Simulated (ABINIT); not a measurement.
Here is an ABINIT 10.8.3 (patched build) calculation.

File run.abi:

```
ndtset 7
getwfk -1
scalecart1 3*0.9795861087
scalecart2 3*0.9864848297
scalecart3 3*0.9932883884
scalecart4 3*1.0000000000
scalecart5 3*1.0066227096
scalecart6 3*1.0131594038
scalecart7 3*1.0196128224

pp_dirpath "./"
pseudos "Pd.LDA_PW-JTH.xml, Cu.LDA_PW-JTH.xml"

acell 3*1.0
rprim
     5.6465016604     0.0000000000     0.0000000000
     0.0000000000     5.6465016604     0.0000000000
     0.0000000000     0.0000000000     5.6465016604
ntypat 2
znucl 46 29
natom 2
typat 1 2
xred
     0.5000000000     0.5000000000     0.5000000000
     0.0000000000     0.0000000000     0.0000000000

ecut 26.0
pawecutdg 48.0

kptopt 1
ngkpt 9 9 9
nshiftk 1
shiftk 0.0 0.0 0.0

ixc 7

nband 23
occopt 3
tsmear 0.00183747

nstep 100
tolvrs 1.0e-9

iomode 3
prtwf 1
prtden 0
prteig 0
prtebands 0
```

Potentials or basis: JTH PAW LDA v2.0.

Run with:

```bash
$ abinit run.abi > log 2>&1
```

What does it give for the bulk modulus?

207 GPa (rough).

Estimate the equilibrium volume.

12.58 Å³/atom (rough: see the caveat).

Energy against volume, from the lowest point:
```csv
volume (Å³/atom),energy (meV/atom)
12.538,0.00
12.805,2.41
13.072,11.35
13.339,26.05
13.605,45.73
13.872,69.85
14.139,97.77
```

Caveat: pressures at fixed basis lie under the slope of the energies; the minimum lies near or beyond the end of the volumes run.

Run time: the LDA equation of state behind this (2 atoms in its input) needed 3.7 min of wall time on one thread of Intel Xeon 6975P-C (Granite Rapids). The host was shared, so the time is rough.
